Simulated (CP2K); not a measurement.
# NiO (Fm-3m) in CP2K: reference runs

How does NiO come out in PBE? The cell is run as given and disturbed, and energy against volume gives the equilibrium volume and stiffness.

Program: CP2K 2026.2. These are calculated values, not measurements. Logs are shortened: lines on timing, memory, paths and dates and some standing lists are left out, and cuts for length are marked.

## 1. The structure

It takes space group Fm-3m (No. 225, cubic). Conventional cell: a = 4.172 Å, b = 4.172 Å, c = 4.172 Å, α = 90.00°, β = 90.00°, γ = 90.00°. Around Ni (site symmetry m-3m) lie 6 O at 2.09 Å. Around O (site symmetry m-3m) lie 6 Ni at 2.09 Å.

## 2. Single point, PBE, collinear spin, ferromagnetic start

The input, nio_scf.inp:

```
&GLOBAL
  PROJECT nio_scf
  RUN_TYPE ENERGY_FORCE
  PRINT_LEVEL LOW
&END GLOBAL
&FORCE_EVAL
  METHOD QS
  STRESS_TENSOR ANALYTICAL
  &DFT
    BASIS_SET_FILE_NAME BASIS_MOLOPT_UCL
    BASIS_SET_FILE_NAME BASIS_MOLOPT_UZH
    POTENTIAL_FILE_NAME GTH_POTENTIALS
    UKS T
    MULTIPLICITY 3
    &MGRID
      CUTOFF 600
      REL_CUTOFF 60
      NGRIDS 4
    &END MGRID
    &QS
      METHOD GPW
      EPS_DEFAULT 1.0E-10
    &END QS
    &KPOINTS
      SCHEME MONKHORST-PACK 11 11 11
      GAMMA_CENTERED T
      SYMMETRY T
      SYMMETRY_BACKEND SPGLIB
    &END KPOINTS
    &SCF
      SCF_GUESS ATOMIC
      EPS_SCF 1.0E-6
      MAX_SCF 150
      ADDED_MOS 13 15
      CHOLESKY OFF
      EPS_EIGVAL 1.0E-7
      &DIAGONALIZATION ON
        ALGORITHM STANDARD
      &END DIAGONALIZATION
      &MIXING ON
        METHOD PULAY_MIXING
        ALPHA 0.4
        BETA 1.5
        NBUFFER 6
      &END MIXING
      &SMEAR ON
        METHOD FERMI_DIRAC
        ELECTRONIC_TEMPERATURE 580.23
      &END SMEAR
    &END SCF
    &XC
      &XC_FUNCTIONAL PBE
      &END XC_FUNCTIONAL
    &END XC
    &PRINT
      &KPOINTS ON
      &END KPOINTS
      &MULLIKEN ON
      &END MULLIKEN
      &MO ON
        ENERGIES T
        OCCUPATION_NUMBERS T
        &EACH
          QS_SCF 0
        &END EACH
        ADD_LAST NUMERIC
      &END MO
      &LOWDIN ON
      &END LOWDIN
      &HIRSHFELD ON
        SHAPE_FUNCTION DENSITY
      &END HIRSHFELD
    &END PRINT
  &END DFT
  &SUBSYS
    &CELL
      ABC 2.9499103910 2.9499103910 2.9499103910
      ALPHA_BETA_GAMMA 59.9999999995 60.0000000002 60.0000000001
      PERIODIC XYZ
    &END CELL
    &COORD
      Ni  0.0000000000 0.0000000000 0.0000000000
      O   2.9499103910 1.7031315583 1.2042958742
    &END COORD
    &KIND Ni
      BASIS_SET TZVP-MOLOPT-SR-GTH-q18
      POTENTIAL GTH-PBE-q18
      MAGNETIZATION 1.0
    &END KIND
    &KIND O
      BASIS_SET TZVP-MOLOPT-PBE-GTH-q6
      POTENTIAL GTH-PBE-q6
      POTENTIAL_FILE_NAME POTENTIAL_UZH
    &END KIND
    &PRINT
      &ATOMIC_COORDINATES ON
      &END ATOMIC_COORDINATES
      &CELL ON
      &END CELL
    &END PRINT
  &END SUBSYS
  &PRINT
    &FORCES ON
    &END FORCES
    &STRESS_TENSOR ON
    &END STRESS_TENSOR
  &END PRINT
&END FORCE_EVAL
```

Potentials or basis: GTH_POTENTIALS Ni GTH-PBE-q18; POTENTIAL_UZH O GTH-PBE-q6; TZVP-MOLOPT-SR-GTH, TZVP-MOLOPT-PBE-GTH basis.

Run with:

```
$ OMP_NUM_THREADS=1 cp2k.psmp -i nio_scf.inp -o nio_scf.out
```

nio_scf.out:

```text

 CP2K| version string:                                       CP2K version 2026.2
 CP2K| Input file name                                               nio_scf.inp

 GLOBAL| Force Environment number                                              1
 GLOBAL| Basis set file name                                    BASIS_MOLOPT_UCL
 GLOBAL| Potential file name                                      GTH_POTENTIALS
 GLOBAL| MM Potential file name                                     MM_POTENTIAL
 GLOBAL| Coordinate file name                                      __STD_INPUT__
 GLOBAL| Method name                                                        CP2K
 GLOBAL| Project name                                                    nio_scf
 GLOBAL| Run type                                                   ENERGY_FORCE
 GLOBAL| FFT library                                                       FFTW3
 GLOBAL| Diagonalization library                                       ScaLAPACK
 GLOBAL| Cholesky decomposition library                                ScaLAPACK
 GLOBAL| DGEMM library                                                      BLAS
 GLOBAL| Direct generalized diagonalization requested                          F
 GLOBAL| Matrix multiplication library                                 ScaLAPACK
 GLOBAL| Global print level                                                  LOW
 GLOBAL| Total number of message passing processes                             1
 GLOBAL| Number of threads for this process                                    1
 GLOBAL| CPU model name                                 Intel(R) Xeon(R) 6975P-C

 CELL| Volume [angstrom^3]:                                            18.151456
 CELL| Vector a [angstrom]:       2.950     0.000     0.000   |a| =     2.949910
 CELL| Vector b [angstrom]:       1.475     2.555     0.000   |b| =     2.949910
 CELL| Vector c [angstrom]:       1.475     0.852     2.409   |c| =     2.949910
 CELL| Angle (b,c), alpha [degree]:                                    60.000000
 CELL| Angle (a,c), beta  [degree]:                                    60.000000
 CELL| Angle (a,b), gamma [degree]:                                    60.000000
 CELL| Numerically orthorhombic:                                              NO
 CELL| Periodicity                                                           XYZ

 CELL_REF| Volume [angstrom^3]:                                        18.151456
 CELL_REF| Vector a [angstrom     2.950     0.000     0.000   |a| =     2.949910
 CELL_REF| Vector b [angstrom     1.475     2.555     0.000   |b| =     2.949910
 CELL_REF| Vector c [angstrom     1.475     0.852     2.409   |c| =     2.949910
 CELL_REF| Angle (b,c), alpha [degree]:                                60.000000
 CELL_REF| Angle (a,c), beta  [degree]:                                60.000000
 CELL_REF| Angle (a,b), gamma [degree]:                                60.000000
 CELL_REF| Numerically orthorhombic:                                          NO
 CELL_REF| Periodicity                                                       XYZ

 GENERATE|  Preliminary Number of Bonds generated:                             0
 GENERATE|  Achieved consistency in connectivity generation.

 *******************************************************************************
 *******************************************************************************
[... 168 lines left out ...]
  Hartree energy:                                              52.66102577116276
  Exchange-correlation energy:                                -20.51056369257157
  Electronic entropic energy:                                  -0.00018961742212
  Fermi energy:                                                 0.39874364053439

  Total energy:                                              -185.31663932132508
  Total energy (extrapolated to T->0):                       -185.31654451261403

 MO| ALPHA EIGENVALUES AND OCCUPATION NUMBERS FOR K POINT 1
 MO|
 MO|  Index      Eigenvalue [a.u.]        Eigenvalue [eV]             Occupation
 MO|      1              -3.543482             -96.423059               1.000000
 MO|      2              -1.949023             -53.035613               1.000000
 MO|      3              -1.948039             -53.008833               1.000000
 MO|      4              -1.948039             -53.008825               1.000000
 MO|      5              -0.300364              -8.173324               1.000000
 MO|      6               0.095985               2.611877               1.000000
[... 434 lines left out ...]
 MO|     25               2.023508              55.062443               0.000000
 MO|     26               2.066303              56.226962               0.000000
 MO| Sum:                                                              11.003243
 MO| E(Fermi):            0.398744 a.u.         10.850366 eV

 [... the levels of further k-points ...]

  Integrated spin density:                                          1.9214818093
  Integrated absolute spin density:                                 1.9303482615

 !-----------------------------------------------------------------------------!
                     Mulliken Population Analysis

 #  Atom  Element  Kind  Atomic population (alpha,beta) Net charge  Spin moment
       1     Ni       1         9.302596     7.682733     1.014671     1.619862
       2     O        2         3.658145     3.356526    -1.014671     0.301620
 # Total charge and spin       12.960741    11.039259     0.000000     1.921482

 !-----------------------------------------------------------------------------!

 !-----------------------------------------------------------------------------!
                           Hirshfeld Charges

  #Atom  Element  Kind  Ref Charge     Population       Spin moment  Net charge
      1       Ni     1      18.000    9.691   8.100            1.591      0.209
      2       O      2       6.000    3.270   2.939            0.330     -0.209

  Total Charge                                                           -0.000
 !-----------------------------------------------------------------------------!

 LOWDIN POPULATION ANALYSIS

 #  Atom  Element  Kind  Atomic population (alpha,beta) Net charge  Spin moment
       1     Ni       1        10.178441     8.568956    -0.747398     1.609485
       2     O        2         2.782300     2.470303     0.747398     0.311997
 # Total charge and spin       12.960741    11.039259    -0.000000     1.921482

 ENERGY| Total FORCE_EVAL ( QS ) energy [hartree]           -185.316629639829046

 FORCES| Atomic forces [hartree/bohr]
 FORCES|   Atom     x               y               z               |f|
 FORCES|      1 -2.51744135E-12  2.44248205E-11 -2.76428351E-11   3.69734458E-11
 FORCES|      2  2.56811870E-12 -2.49502952E-11  2.83365242E-11   3.78427149E-11
 FORCES| Sum     5.06773504E-14 -5.25474748E-13  6.93689122E-13
 FORCES| Total atomic force                                       8.71720427E-13

 STRESS| Analytical stress tensor [bar]
 STRESS|                        x                   y                   z
 STRESS|      x        9.00070657080E+04   3.92984999899E+02   2.77911875977E+02
 STRESS|      y        3.92984999899E+02   8.95530929642E+04   1.60466179031E+02
 STRESS|      z        2.77911875977E+02   1.60466179031E+02   8.94390257023E+04
 STRESS| 1/3 Trace                                             8.96663947915E+04
 STRESS| Determinant                                           7.20892305657E+14

 STRESS| Eigenvectors and eigenvalues of the analytical stress tensor [bar]
 STRESS|                        1                   2                   3
 STRESS| Eigenvalues   8.93256376653E+04   8.93262536279E+04   9.03472930813E+04
 STRESS|      x          -0.256227513641     -0.517227736715      0.816592266450
 STRESS|      y          -0.221149553744      0.853755390454      0.471375230734
 STRESS|      z           0.940978393021      0.059809711954      0.333140304112
```

Run time: 4.5 min. Hardware: 1 thread of Intel Xeon 6975P-C (Granite Rapids), shared host; peak memory 0.42 GiB.

What came out:

```yaml
Free_energy: -5042.7219 eV
Pressure: 9.0 GPa
Net_moment: 1.92 μB per cell
Absolute_moment: 1.93 μB per cell
Site_moments: Ni +1.62; O +0.30 μB
Mulliken_charges: Ni +1.01; O -1.01 e
Hirshfeld_charges: Ni +0.21; O -0.21 e
```

Caveat: Mulliken charges move with the basis; the basis of atomic orbitals isn't converged, which shifts pressures, moduli and gaps; a cell with one magnetic atom can't hold antiferromagnetic order, which such compounds often take.

## 3. Single point, PBE, collinear spin, ferromagnetic start, 9.08 Å³/atom

The input, nio_eos.inp:

```
&GLOBAL
  PROJECT nio_eos
  RUN_TYPE ENERGY_FORCE
  PRINT_LEVEL LOW
&END GLOBAL
&FORCE_EVAL
  METHOD QS
  STRESS_TENSOR ANALYTICAL
  &DFT
    BASIS_SET_FILE_NAME BASIS_MOLOPT_UCL
    BASIS_SET_FILE_NAME BASIS_MOLOPT_UZH
    POTENTIAL_FILE_NAME GTH_POTENTIALS
    UKS T
    MULTIPLICITY 3
    &MGRID
      CUTOFF 600
      REL_CUTOFF 60
      NGRIDS 5
    &END MGRID
    &QS
      METHOD GPW
      EPS_DEFAULT 1.0E-10
    &END QS
    &KPOINTS
      SCHEME MONKHORST-PACK 11 11 11
      GAMMA_CENTERED T
      SYMMETRY T
      SYMMETRY_BACKEND SPGLIB
    &END KPOINTS
    &SCF
      SCF_GUESS ATOMIC
      EPS_SCF 1.0E-6
      MAX_SCF 150
      ADDED_MOS 13 15
      CHOLESKY OFF
      EPS_EIGVAL 1.0E-7
      &DIAGONALIZATION ON
        ALGORITHM STANDARD
      &END DIAGONALIZATION
      &MIXING ON
        METHOD PULAY_MIXING
        ALPHA 0.4
        BETA 1.5
        NBUFFER 6
      &END MIXING
      &SMEAR ON
        METHOD FERMI_DIRAC
        ELECTRONIC_TEMPERATURE [K] 580.226
      &END SMEAR
    &END SCF
    &XC
      &XC_FUNCTIONAL PBE
      &END XC_FUNCTIONAL
    &END XC
    &PRINT
      &KPOINTS ON
      &END KPOINTS
      &MULLIKEN ON
      &END MULLIKEN
      &MO ON
        ENERGIES T
        OCCUPATION_NUMBERS T
        &EACH
          QS_SCF 0
        &END EACH
        ADD_LAST NUMERIC
      &END MO
    &END PRINT
  &END DFT
  &SUBSYS
    &CELL
      ABC 2.9499103910 2.9499103910 2.9499103910
      ALPHA_BETA_GAMMA 59.9999999995 60.0000000002 60.0000000001
      PERIODIC XYZ
    &END CELL
    &COORD
      SCALED
      Ni  0.0000000000 0.0000000000 0.0000000000
      O   0.5000000000 0.5000000000 0.5000000000
    &END COORD
    &KIND Ni
      BASIS_SET TZVP-MOLOPT-SR-GTH-q18
      POTENTIAL GTH-PBE-q18
      MAGNETIZATION 1.0
    &END KIND
    &KIND O
      BASIS_SET TZVP-MOLOPT-PBE-GTH-q6
      POTENTIAL GTH-PBE-q6
      POTENTIAL_FILE_NAME POTENTIAL_UZH
    &END KIND
    &PRINT
      &ATOMIC_COORDINATES ON
      &END ATOMIC_COORDINATES
      &CELL ON
      &END CELL
      &SYMMETRY ON
      &END SYMMETRY
    &END PRINT
  &END SUBSYS
  &PRINT
    &FORCES ON
    &END FORCES
    &STRESS_TENSOR ON
    &END STRESS_TENSOR
  &END PRINT
&END FORCE_EVAL
```

Potentials or basis: GTH_POTENTIALS Ni GTH-PBE-q18; POTENTIAL_UZH O GTH-PBE-q6; TZVP-MOLOPT-SR-GTH, TZVP-MOLOPT-PBE-GTH basis.

Run with:

```
$ OMP_NUM_THREADS=1 cp2k.psmp -i nio_eos.inp -o nio_eos.out
```

Wall time 4.3 min (1 thread of Intel Xeon 6975P-C (Granite Rapids), shared host); peak memory 0.42 GiB.

Results (log left out):

* Free energy: -5042.7219 eV
* Pressure: 9.0 GPa
* Net moment: 1.92 μB per cell
* Absolute moment: 1.93 μB per cell
* Site moments: Ni +1.62; O +0.30 μB
* Mulliken charges: Ni +1.01; O -1.01 e

Caveat: Mulliken charges move with the basis; the basis of atomic orbitals isn't converged, which shifts pressures, moduli and gaps; a cell with one magnetic atom can't hold antiferromagnetic order, which such compounds often take.

## 4. Single point, PBE, collinear spin, ferromagnetic start, 8.89 Å³/atom (volume scaled by 0.98)

nio_eos.inp, as its differences from that of step 3:

```diff
@@ -14,2 +14,3 @@
     MULTIPLICITY 3
+    WFN_RESTART_FILE_NAME previous-RESTART.kp
     &MGRID
@@ -30,3 +31,3 @@
     &SCF
-      SCF_GUESS ATOMIC
+      SCF_GUESS RESTART
       EPS_SCF 1.0E-6
@@ -71,4 +72,4 @@
     &CELL
-      ABC 2.9499103910 2.9499103910 2.9499103910
-      ALPHA_BETA_GAMMA 59.9999999995 60.0000000002 60.0000000001
+      ABC 2.9301117381 2.9301117382 2.9301117381
+      ALPHA_BETA_GAMMA 59.9999999993 59.9999999993 59.9999999999
       PERIODIC XYZ
```

Run with:

```
$ OMP_NUM_THREADS=1 cp2k.psmp -i nio_eos.inp -o nio_eos.out
```

Wall time 2.8 min (1 thread of Intel Xeon 6975P-C (Granite Rapids), shared host); peak memory 0.42 GiB.

The run converged. Its results:

| Quantity | Value |
| --- | --- |
| Free energy | -5042.6967 eV |
| Pressure | 13.4 GPa |
| Net moment | 1.89 μB per cell |
| Absolute moment | 1.90 μB per cell |
| Site moments | Ni +1.60; O +0.29 μB |
| Mulliken charges | Ni +1.00; O -1.00 e |

Caveat: Mulliken charges move with the basis; the basis of atomic orbitals isn't converged, which shifts pressures, moduli and gaps; a cell with one magnetic atom can't hold antiferromagnetic order, which such compounds often take.

## 5. Single point, PBE, collinear spin, ferromagnetic start, 9.26 Å³/atom (volume scaled by 1.02)

nio_eos.inp, as its differences from that of step 4:

```diff
@@ -72,4 +72,4 @@
     &CELL
-      ABC 2.9301117381 2.9301117382 2.9301117381
-      ALPHA_BETA_GAMMA 59.9999999993 59.9999999993 59.9999999999
+      ABC 2.9694467907 2.9694467908 2.9694467908
+      ALPHA_BETA_GAMMA 59.9999999997 59.9999999997 59.9999999998
       PERIODIC XYZ
```

Run with:

```
$ OMP_NUM_THREADS=1 cp2k.psmp -i nio_eos.inp -o nio_eos.out
```

Wall time 2.1 min (1 thread of Intel Xeon 6975P-C (Granite Rapids), shared host); peak memory 0.41 GiB.

The run converged. Its results:

| Property | Result |
| --- | --- |
| Free energy | -5042.7376 eV |
| Pressure | 4.9 GPa |
| Net moment | 1.94 μB per cell |
| Absolute moment | 1.95 μB per cell |
| Site moments | Ni +1.63; O +0.31 μB |
| Mulliken charges | Ni +1.02; O -1.02 e |

Caveat: Mulliken charges move with the basis; the basis of atomic orbitals isn't converged, which shifts pressures, moduli and gaps; a cell with one magnetic atom can't hold antiferromagnetic order, which such compounds often take.

## 6. Single point, PBE, collinear spin, ferromagnetic start, 8.71 Å³/atom (volume scaled by 0.96)

nio_eos.inp, as its differences from that of step 5:

```diff
@@ -72,4 +72,4 @@
     &CELL
-      ABC 2.9694467907 2.9694467908 2.9694467908
-      ALPHA_BETA_GAMMA 59.9999999997 59.9999999997 59.9999999998
+      ABC 2.9100418498 2.9100418498 2.9100418498
+      ALPHA_BETA_GAMMA 59.9999999993 59.9999999999 60.0000000000
       PERIODIC XYZ
```

Potentials or basis: GTH_POTENTIALS Ni GTH-PBE-q18; POTENTIAL_UZH O GTH-PBE-q6; TZVP-MOLOPT-SR-GTH, TZVP-MOLOPT-PBE-GTH basis.

Run with:

```
$ OMP_NUM_THREADS=1 cp2k.psmp -i nio_eos.inp -o nio_eos.out
```

Wall time 4 min (1 thread of Intel Xeon 6975P-C (Granite Rapids), shared host); peak memory 0.42 GiB.

The run converged. Its results:

```yaml
Free_energy: -5042.6609 eV
Pressure: 18.3 GPa
Net_moment: 1.86 μB per cell
Absolute_moment: 1.87 μB per cell
Site_moments: Ni +1.57; O +0.28 μB
Mulliken_charges: Ni +0.99; O -0.99 e
```

Caveat: Mulliken charges move with the basis; the basis of atomic orbitals isn't converged, which shifts pressures, moduli and gaps; a cell with one magnetic atom can't hold antiferromagnetic order, which such compounds often take.

## 7. Single point, PBE, collinear spin, ferromagnetic start, 9.44 Å³/atom (volume scaled by 1.04)

nio_eos.inp, as its differences from that of step 6:

```diff
@@ -72,4 +72,4 @@
     &CELL
-      ABC 2.9100418498 2.9100418498 2.9100418498
-      ALPHA_BETA_GAMMA 59.9999999993 59.9999999999 60.0000000000
+      ABC 2.9887294531 2.9887294531 2.9887294531
+      ALPHA_BETA_GAMMA 59.9999999998 60.0000000013 60.0000000006
       PERIODIC XYZ
```

Run with:

```
$ OMP_NUM_THREADS=1 cp2k.psmp -i nio_eos.inp -o nio_eos.out
```

It took 2.5 min on 1 thread of Intel Xeon 6975P-C (Granite Rapids), shared host; peak memory 0.41 GiB.

The run converged. Its results:

```yaml
Free_energy: -5042.7444 eV
Pressure: 1.2 GPa
Net_moment: 1.96 μB per cell
Absolute_moment: 1.97 μB per cell
Site_moments: Ni +1.65; O +0.31 μB
Mulliken_charges: Ni +1.03; O -1.03 e
```

Caveat: Mulliken charges move with the basis; the basis of atomic orbitals isn't converged, which shifts pressures, moduli and gaps; a cell with one magnetic atom can't hold antiferromagnetic order, which such compounds often take.

## 8. Single point, PBE, collinear spin, ferromagnetic start, 8.53 Å³/atom (volume scaled by 0.94)

nio_eos.inp, as its differences from that of step 7:

```diff
@@ -72,4 +72,4 @@
     &CELL
-      ABC 2.9887294531 2.9887294531 2.9887294531
-      ALPHA_BETA_GAMMA 59.9999999998 60.0000000013 60.0000000006
+      ABC 2.8896912410 2.8896912410 2.8896912410
+      ALPHA_BETA_GAMMA 59.9999999988 60.0000000001 60.0000000000
       PERIODIC XYZ
```

Run with:

```
$ OMP_NUM_THREADS=1 cp2k.psmp -i nio_eos.inp -o nio_eos.out
```

It took 3.9 min on 1 thread of Intel Xeon 6975P-C (Granite Rapids), shared host; peak memory 0.43 GiB.

Results (log left out):

- Free energy: -5042.6135 eV
- Pressure: 23.7 GPa
- Net moment: 1.82 μB per cell
- Absolute moment: 1.83 μB per cell
- Site moments: Ni +1.54; O +0.27 μB
- Mulliken charges: Ni +0.97; O -0.97 e

Caveat: Mulliken charges move with the basis; the basis of atomic orbitals isn't converged, which shifts pressures, moduli and gaps; a cell with one magnetic atom can't hold antiferromagnetic order, which such compounds often take.

[end of part 1 of 2]
